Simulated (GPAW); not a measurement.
A run of GPAW 26.7.0 is set up as follows.

Contents of run.py:

```python
from ase.calculators.mixing import SumCalculator
from ase.filters import FrechetCellFilter
from ase.io import read, write
from ase.optimize import LBFGS
from dftd4.ase import DFTD4
from gpaw import GPAW, PW, setup_paths

setup_paths.insert(0, '.')

atoms = read('POSCAR')

calc = GPAW(mode=PW(800),
            xc='BLYP',
            kpts={'size': (7, 7, 2), 'gamma': True},
            occupations={'name': 'fermi-dirac', 'width': 0.05},
            nbands=32,
            convergence={'density': 1e-05, 'energy': 1e-05},
            eigensolver='davidson',
            maxiter=150,
            txt='gpaw.txt')
atoms.calc = SumCalculator([calc, DFTD4(method='blyp')])
opt = LBFGS(FrechetCellFilter(atoms), trajectory='relax.traj', logfile='-')
done = opt.run(fmax=0.05, steps=100)
calc.write('gs.gpw')
write('result.traj', atoms)
print('Converged:', done)
print('Cell:', atoms.cell.cellpar().round(4))
print('Volume:', round(atoms.get_volume(), 4))
print(atoms.get_scaled_positions().round(5))
```

File POSCAR:

```
C
1.0
    2.5221000000      0.0000000000      0.0000000000
   -1.2610500000      2.1842026709      0.0000000000
    0.0000000000      0.0000000000      8.2371000000
C
8
Direct
    0.6666666667      0.3333333333      0.8437500000
    0.3333333333      0.6666666667      0.3437500000
    0.6666666667      0.3333333333      0.6562500000
    0.3333333333      0.6666666667      0.1562500000
    0.0000000000      0.0000000000      0.9062500000
    0.0000000000      0.0000000000      0.4062500000
    0.0000000000      0.0000000000      0.5937500000
    0.0000000000      0.0000000000      0.0937500000
```

Potentials or basis: PAW data sets generated in the run's folder for this functional, pw.

Launch:

```console
$ gpaw-setup -f BLYP C
$ OMP_NUM_THREADS=1 python run.py
```

(1) Estimate the band gap on the k mesh.

(2) Predict the relaxed volume.

## Answers

(1) 4.89 eV, indirect (least direct gap 5.47 eV).

(2) 5.68 Å³/atom.

Caveat: the k mesh is coarse; the real-space grid changes only in steps as the cell moves; an odd mesh through Γ misses points on the zone boundary, where band edges often lie.

Cost: the BLYP+D4 cell relaxation behind this (8 atoms in its input) took 2.5 min of wall time on one thread of Intel Xeon Platinum 8488C (Sapphire Rapids). The host was shared with other jobs, which can slow a run.
